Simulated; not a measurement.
# MoW (Cmmm): a series of runs

The runs below take MoW through single point, equation of state, with PBE.

All numbers are computed with an electronic-structure code; they aren't measurements. Logs are shortened: lines on timing, memory, paths and dates and some standing lists are left out, and cuts for length are marked.

### Step 1. The structure

The structure is orthorhombic, space group Cmmm (No. 65). Conventional cell: a = 3.159 Å, b = 4.469 Å, c = 4.487 Å, α = 90.00°, β = 90.00°, γ = 90.00°. Around W (site symmetry mmm) lie 4 W at 2.74 Å and 4 Mo at 2.74 Å. Mo (site symmetry mmm) is surrounded by 4 Mo at 2.74 Å and 4 W at 2.74 Å.

The cell comes from a database or a generator and needn't be the stable form of this composition.

### Step 2. Single point, PBE, 14.88 Å³/atom (volume scaled by 0.94)

Contents of input.yaml:

```yaml
crystal:
  lattice:
    - [1.5470433947, -2.1886886452, 0.0]
    - [1.5470433947, 2.1886886452, 0.0]
    - [0.0, 0.0, 4.395005197]
  atoms:
    - { symbol: W, position: [0.5, 0.5, 0.5] }
    - { symbol: Mo, position: [0.0, 0.0, 0.0] }
hamiltonian:
  xc: pbe
  pseudopotentials: { kind: paw }
kpoints:
  mp_grid: { grid: [10, 10, 6] }
scf:
  occupations: { method: fermi_dirac, width: 0.05 }
output:
  forces: true
  stress: true
  eigenvalues: true
  write_density: true
  write_potential: true
  elf: true
  volumetric_format: npy
```

Potentials or basis: built-in PAW.

On the command line:

```bash
$ dft run input.yaml --threads 2 --pin off --max-ram 5632MiB --backend cpu --events-out ev --progress --plain --runs-dir out
```

Log:

```text
Warning: RAYON_NUM_THREADS=2 ignored (pool sized by the plan → 2); use --threads N
Engine: dft, aarch64-unknown-linux-gnu
Pseudopotentials: kind: paw
Pseudopotential: W, paw, valence charge 14, recommended cutoff 420 eV (normal), W.paw
Pseudopotential: Mo, paw, valence charge 14, recommended cutoff 420 eV (normal), Mo.paw
Functional definition: PBE
  parameter kappa = 0.804
  parameter beta = 0.06672455060314922
  exchange = pbe_x(kappa = kappa, mu = beta*pi^2/3)
  correlation = pbe_c(beta = beta)
Crystal: 2 atoms, lattice volume = 29.763 Å³
Basis set: ecut = 420 eV, 609 PW (Γ), exchange–correlation on 36×36×60 points (8 copies of the dense FFT grid, shifted against one another)
Bands: 18, of which v1, the nominal top of the filled ones, is band 14 counted from 1 (13 counted from 0)
Symmetry: 8 space group operations
Space group: Cmmm (ITA 65), of the structure as read, at distance tolerance 3.1e-5 Å
k-points: 124 of 600
Non-local potential: W, projectors of the file, l = 0: 3, l = 1: 2, l = 2: 2, l = 3: 1
Non-local potential: Mo, projectors of the file, l = 0: 3, l = 1: 2, l = 2: 2, l = 3: 1
PAW form: soft (Blöchl's): semilocal exchange-correlation on the pseudo side does not see the compensation charge
PAW one-centre angular grid: W, 590 points (default); XC on 64 Gauss nodes
PAW one-centre angular grid: Mo, 590 points (default); XC on 64 Gauss nodes
Initial density: superposition of atomic densities (neutral atoms: chi_scale 0, normalization atom), corrected by the library's trained network
Initial wavefunctions: pseudopotential atomic-orbital guess
Functional: x = pbe(κ = 0.804, μ = 0.2195149727645171), c = pbe(β = 0.06672455060314922)
SCF iter   1: F=—  HF=-15340.689818 eV  |F-HF|=—  |Δ(HF+E_count)|=         —  Δρ=3.87e-3  dr2=5.97e-3  ethr=1.77e-3  ⟨swp⟩=5.3  Hψ=10019  notcnv=0
preconditioner: auto → none  [metal: Δε(μ)=0.012 eV  Ē_g=5.524 eV  σ=0.050 eV  W_gap=0.06  n_scr=6 (ndim 8)  ℏωp=23.6 eV  f_vac=0.000  D(μ)=1.36/eV (n_scr^D=18)  sad-step TF]
SCF iter   2: F=—  HF=-15340.689910 eV  |F-HF|=—  |Δ(HF+E_count)|=   9.19e-5  Δρ=2.65e-3  dr2=4.28e-3  ethr=2.13e-5  ⟨swp⟩=1.5  Hψ=3512  notcnv=0
SCF iter   3: F=—  HF=-15340.689407 eV  |F-HF|=—  |Δ(HF+E_count)|=   5.02e-4  Δρ=3.66e-4  dr2=2.13e-5  ethr=1.53e-5  ⟨swp⟩=1.5  Hψ=2347  notcnv=0
SCF iter   4: F=—  HF=-15340.689395 eV  |F-HF|=—  |Δ(HF+E_count)|=   1.26e-5  Δρ=9.71e-5  dr2=3.26e-6  ethr=7.61e-8  ⟨swp⟩=2.0  Hψ=3793  notcnv=0
SCF iter   5: F=—  HF=-15340.689395 eV  |F-HF|=—  |Δ(HF+E_count)|=   9.94e-9  Δρ=2.87e-5  dr2=3.04e-7  ethr=1.16e-8  ⟨swp⟩=2.0  Hψ=2783  notcnv=0
SCF iter   6: F=-15340.689395 eV  HF=-15340.689395 eV  |F-HF|=5.46e-11  |Δ(HF+E_count)|=   2.19e-8  Δρ=3.79e-6  dr2=1.83e-9  ethr=3.57e-10  ⟨swp⟩=8.3  Hψ=12740  notcnv=0
SCF 1 converged in 6 iterations: F = -15340.689395 eV  dr2 = 1.83e-9
SCF converged after 6 iterations
Free energy (F): -15340.689395 eV
Harris-Foulkes:  -15340.689395 eV  (|F-HF|=5.46e-11)
Internal energy: -15340.678262 eV  (E = F + TS)
E sigma→0 (E₀):  -15340.683829 eV
Entropy (-TS):   -0.011132 eV (-5.566 meV/atom)
Fermi energy:    23.368965 eV
--- Per-component energies (eV) ---
  E_band       = -97.245707
  E_kinetic    = 896.983202
  E_local      = -1302.712396  (includes V_loc(G=0)·N_el)
  E_nonlocal   = 143.696402
  E_hartree    = 452.494529
  E_xc         = -452.622026
  E_vxc        = -470.751487  (∫ρ·V_xc dr)
  E_paw        = -11764.218615  (= ΣΔE_a)
  E_vpaw       = -269.450242  (= ΣTr[D̂ρ^β])
  E_aug_tail   = -0.000014  (compensation charges beyond the density's cutoff)
  E_ewald      = -3314.299343
  E_smearing   = -0.011132  (= −TS)
  E_closure    = 0.000000  (closes the sum)
  Σ components = -15340.689395   (vs F -15340.689395, Δ=0.00e0)
--- Forces (eV/Å), atoms counted from 1 ---
  atom   1  W      0.00000000     0.00000000     0.00000000
  atom   2  Mo     0.00000000     0.00000000     0.00000000
  max |Σ_I F_I| component: 6.51e-30 eV/Å
--- Stress (GPa, compression-positive) ---
       23.944092       0.000000       0.000000
        0.000000      23.200920       0.000000
        0.000000       0.000000      22.086755
  P = ⅓ Tr σ = 23.0773 GPa (230.773 kbar)
--- Band table (eV; the first three rows and the last of 124) ---
  k-point 0: bands = ["-50.6400", "-37.8404", "-15.1890", "-14.4789", "-14.2071", "-11.7641", "-11.3712", "-11.1561", "14.4350", "17.3248", "19.5496", "21.8653", "21.8703", "21.9425", "24.6448", "25.0454", "25.2061", "25.7117"]
  k-point 1: bands = ["-50.6399", "-37.8412", "-15.1479", "-14.4749", "-14.2071", "-11.8223", "-11.3779", "-11.1561", "14.7466", "17.4453", "19.6748", "21.6680", "21.8206", "22.2668", "23.6977", "24.9155", "25.1949", "25.6342"]
  k-point 2: bands = ["-50.6397", "-37.8428", "-15.0614", "-14.4671", "-14.2069", "-11.9428", "-11.3913", "-11.1560", "15.5213", "17.6757", "20.0332", "21.1705", "21.5981", "22.2407", "23.2036", "24.5351", "25.1789", "25.3315"]
  k-point 123: bands = ["-50.4827", "-37.5637", "-15.5606", "-15.0189", "-14.7680", "-12.5494", "-11.9668", "-11.7275", "18.1852", "18.5065", "19.5303", "19.5889", "22.3536", "22.7272", "23.4819", "23.6337", "27.9622", "29.5311"]
```

Wall time 2.1 s (2 threads of Arm Neoverse V2, shared host); peak memory 0.35 GiB.

Results:

| Item | Value |
| --- | --- |
| Free energy | -15340.6894 eV |
| Pressure | 23.1 GPa |
| Band gap on the k mesh | none (metal or under the smearing width) |

### Step 3. Single point, PBE, 15.20 Å³/atom (volume scaled by 0.96)

Contents of input.yaml:

```yaml
crystal:
  lattice:
    - [1.5579384254, -2.2041024533, 0.0]
    - [1.5579384254, 2.2041024533, 0.0]
    - [0.0, 0.0, 4.4259569576]
  atoms:
    - { symbol: W, position: [0.5, 0.5, 0.5] }
    - { symbol: Mo, position: [0.0, 0.0, 0.0] }
hamiltonian:
  xc: pbe
  pseudopotentials: { kind: paw }
kpoints:
  mp_grid: { grid: [10, 10, 6] }
scf:
  occupations: { method: fermi_dirac, width: 0.05 }
output:
  forces: true
  stress: true
  eigenvalues: true
```

Potentials or basis: built-in PAW.

On the command line:

```bash
$ dft run input.yaml --threads 2 --pin off --max-ram 5632MiB --backend cpu --events-out ev --progress --plain --runs-dir out
```

Run time: 1.5 s. Hardware: 2 threads of Arm Neoverse V2, shared host; peak memory 0.34 GiB.

It converged, with:

```
Free energy            : -15340.7655 eV
Pressure               : 15.6 GPa
Band gap on the k mesh : none (metal or under the smearing width)
```

### Step 4. Single point, PBE, 15.51 Å³/atom (volume scaled by 0.98)

input.yaml: that of step 3 with these lines changed.

```diff
@@ -2,5 +2,5 @@
   lattice:
-    - [1.5579384254, -2.2041024533, 0.0]
-    - [1.5579384254, 2.2041024533, 0.0]
-    - [0.0, 0.0, 4.4259569576]
+    - [1.5686831679, -2.2193036402, 0.0]
+    - [1.5686831679, 2.2193036402, 0.0]
+    - [0.0, 0.0, 4.4564817633]
   atoms:
```

On the command line:

```bash
$ dft run input.yaml --threads 2 --pin off --max-ram 5632MiB --backend cpu --events-out ev --progress --plain --runs-dir out
```

Wall time 1.5 s (2 threads of Arm Neoverse V2, shared host); peak memory 0.34 GiB.

It converged, with:

```
Free energy            : -15340.8133 eV
Pressure               : 8.8 GPa
Band gap on the k mesh : none (metal or under the smearing width)
```

### Step 5. Single point, PBE, 15.83 Å³/atom

input.yaml: that of step 4 with these lines changed.

```diff
@@ -2,5 +2,5 @@
   lattice:
-    - [1.5686831679, -2.2193036402, 0.0]
-    - [1.5686831679, 2.2193036402, 0.0]
-    - [0.0, 0.0, 4.4564817633]
+    - [1.5792827, -2.23429939, 0.0]
+    - [1.5792827, 2.23429939, 0.0]
+    - [0.0, 0.0, 4.48659404]
   atoms:
```

On the command line:

```bash
$ dft run input.yaml --threads 2 --pin off --max-ram 5632MiB --backend cpu --events-out ev --progress --plain --runs-dir out
```

Run time: 1.6 s. Hardware: 2 threads of Arm Neoverse V2, shared host; peak memory 0.35 GiB.

The run converged. Its results:

- Free energy: -15340.8356 eV
- Pressure: 2.6 GPa
- Band gap on the k mesh: none (metal or under the smearing width)

### Step 6. Single point, PBE, 16.15 Å³/atom (volume scaled by 1.02)

input.yaml: that of step 5 with these lines changed.

```diff
@@ -2,5 +2,5 @@
   lattice:
-    - [1.5792827, -2.23429939, 0.0]
-    - [1.5792827, 2.23429939, 0.0]
-    - [0.0, 0.0, 4.48659404]
+    - [1.5897418306, -2.2490965059, 0.0]
+    - [1.5897418306, 2.2490965059, 0.0]
+    - [0.0, 0.0, 4.5163074492]
   atoms:
```

Potentials or basis: built-in PAW.

On the command line:

```bash
$ dft run input.yaml --threads 2 --pin off --max-ram 5632MiB --backend cpu --events-out ev --progress --plain --runs-dir out
```

It took 1.7 s on 2 threads of Arm Neoverse V2, shared host; peak memory 0.35 GiB.

Results (log left out):

| Item | Value |
| --- | --- |
| Free energy | -15340.8348 eV |
| Pressure | -2.9 GPa |
| Band gap on the k mesh | none (metal or under the smearing width) |

### Step 7. Single point, PBE, 16.46 Å³/atom (volume scaled by 1.04)

input.yaml: that of step 6 with these lines changed.

```diff
@@ -2,5 +2,5 @@
   lattice:
-    - [1.5897418306, -2.2490965059, 0.0]
-    - [1.5897418306, 2.2490965059, 0.0]
-    - [0.0, 0.0, 4.5163074492]
+    - [1.6000651188, -2.2637014379, 0.0]
+    - [1.6000651188, 2.2637014379, 0.0]
+    - [0.0, 0.0, 4.5456349427]
   atoms:
```

On the command line:

```bash
$ dft run input.yaml --threads 2 --pin off --max-ram 5632MiB --backend cpu --events-out ev --progress --plain --runs-dir out
```

Run time: 1.7 s. Hardware: 2 threads of Arm Neoverse V2, shared host; peak memory 0.35 GiB.

The run converged. Its results:

```
Free energy            : -15340.8132 eV
Pressure               : -7.9 GPa
Band gap on the k mesh : none (metal or under the smearing width)
```

### Step 8. Single point, PBE, 16.78 Å³/atom (volume scaled by 1.06)

input.yaml: that of step 7 with these lines changed.

```diff
@@ -2,5 +2,5 @@
   lattice:
-    - [1.6000651188, -2.2637014379, 0.0]
-    - [1.6000651188, 2.2637014379, 0.0]
-    - [0.0, 0.0, 4.5456349427]
+    - [1.6102568911, -2.2781203072, 0.0]
+    - [1.6102568911, 2.2781203072, 0.0]
+    - [0.0, 0.0, 4.5745888122]
   atoms:
@@ -19 +19,5 @@
   eigenvalues: true
+  write_density: true
+  write_potential: true
+  elf: true
+  volumetric_format: npy
```

On the command line:

```bash
$ dft run input.yaml --threads 2 --pin off --max-ram 5632MiB --backend cpu --events-out ev --progress --plain --runs-dir out
```

Run time: 2.4 s. Hardware: 2 threads of Arm Neoverse V2, shared host; peak memory 0.35 GiB.

It converged, with:

- Free energy: -15340.7728 eV
- Pressure: -12.4 GPa
- Band gap on the k mesh: none (metal or under the smearing width)

### Step 9. Equation of state, PBE

Potentials or basis: built-in PAW.

No new run: the results of the series are fitted here.

What came out:

| Property | Result |
| --- | --- |
| Equilibrium volume | 15.98 Å³/atom |
| Bulk modulus at fixed shape and positions | 280 GPa |
| Pressure derivative of the bulk modulus | 4.2 |

Energy against volume, from the lowest point:
| volume (Å³/atom) | energy (meV/atom) |
| --- | --- |
| 14.881 | 73.10 |
| 15.198 | 35.05 |
| 15.515 | 11.13 |
| 15.831 | 0.00 |
| 16.148 | 0.40 |
| 16.465 | 11.21 |
| 16.781 | 31.39 |

Caveat: the cell was scaled at fixed shape and fractional positions, which overstates the stiffness of a crystal with free parameters, most of all of layers and chains.
